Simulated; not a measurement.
# Defect calculation, host SnSe2

Theory: DFT PBE, scalar-relativistic, plane waves, PAW. (420 eV cutoff, 2×2×2 k-mesh, shifted by half a step, Gaussian smearing of 0.01 eV, collinear spin in charge -1 alone)

Host crystal, relaxed:

```cif
data_structure
_symmetry_space_group_name_H-M 'P 1'
_symmetry_Int_Tables_number 1
_cell_length_a 3.8717
_cell_length_b 3.8717
_cell_length_c 6.9711
_cell_angle_alpha 90.000
_cell_angle_beta 90.000
_cell_angle_gamma 120.000
_cell_volume 90.50
loop_
_atom_site_label
_atom_site_type_symbol
_atom_site_fract_x
_atom_site_fract_y
_atom_site_fract_z
_atom_site_occupancy
Sn1 Sn 0.00000 0.00000 0.00000 1
Se1 Se 0.66667 0.33333 0.77126 1
Se2 Se 0.33333 0.66667 0.22874 1
```

Supercell of 36 atoms, rows in host cell vectors: -2 -2 1; 2 0 1; 0 2 1. Atoms relax at the host's cell from a start displaced at random by 0.06 Å near the defect, so other minima may exist. The cell is small, so energies carry finite-size errors of tenths of an eV. The host's Kohn–Sham gap is 0.68 eV. Atoms are taken from and returned to the elements' standard states. Charged cells are corrected for image charges with the computed static dielectric tensor (mean 15.7) and aligned with the host's potential at far atoms (alignment terms reach 0.88 eV). No band-filling term is added, and the Fermi level counts from the host's valence band top.

Starting moments were lost in some runs.

The defect is an interstitial at (0.000, 0.000, 0.500) of the host cell.

| charge | E_f at the valence band top (eV) | over the neutral state (eV) | moment (μB) | largest move (Å) | atoms near the site |
| --- | --- | --- | --- | --- | --- |
| 0 | 1.01 | 0.00 | 0.00 | 1.93 | 2 Se at 2.46 Å, 1 Se at 3.50 Å, 3 Se at 3.51 Å |
| -1 | 1.87 | 0.86 | 0.00 | 1.93 | 1 Se at 2.46 Å, 1 Se at 2.48 Å, 1 Se at 3.49 Å, 1 Se at 3.50 Å, 2 Se at 3.51 Å |
| -2 | 3.22 | 2.21 | 0.00 | 1.93 | 1 Se at 2.47 Å, 1 Se at 2.48 Å, 2 Se at 3.50 Å, 2 Se at 3.51 Å |

Among the charges computed the stable one is 0 at the valence band top and stays so across the gap. In charge -1, -2 the extra carrier would gain by moving to a band edge of the host, so it isn't bound in the gap. In charge -1, -2 the cell has partly filled bands: a level of the defect may be part filled, the carrier may sit in the host's bands, or levels may cross between the k points, so transitions that involve it are doubtful. Other sites of the defect weren't tried.

Question: Which element is it? Judge by the nearest distance in charge 0 and covalent radii.
A. K
B. Se
C. Cl
D. B
E. V

Answer: B. The nearest neighbour is Se at 2.46 Å, and the summed covalent radii with Se are 2.04 Å for B, 2.22 Å for Cl, 3.23 Å for K, 2.40 Å for Se, 2.73 Å for V, so Se fits best. Bonds can miss such sums by a tenth of an ångström or more.

Run times: 6 of the runs behind this (inputs of 2 to 37 atoms) needed 6.6 s to 23 min of wall time each (median 2.3 min), on 1 to 4 threads of virtual AMD Turin (Zen 5), where recorded. Among them: PBE single point (36 atoms), 21 s on 4 threads; PBE relaxation (3 runs, 37 atoms), 4.2 to 23 min each on 4 threads. Launch command of the longest: `dft run input.yaml --threads 4 --pin off --max-ram 10240MiB --backend cpu --events-out ev --progress --plain --runs-dir out`. This isn't a like-for-like benchmark. Some machines were shared with other jobs. The program was a development build.
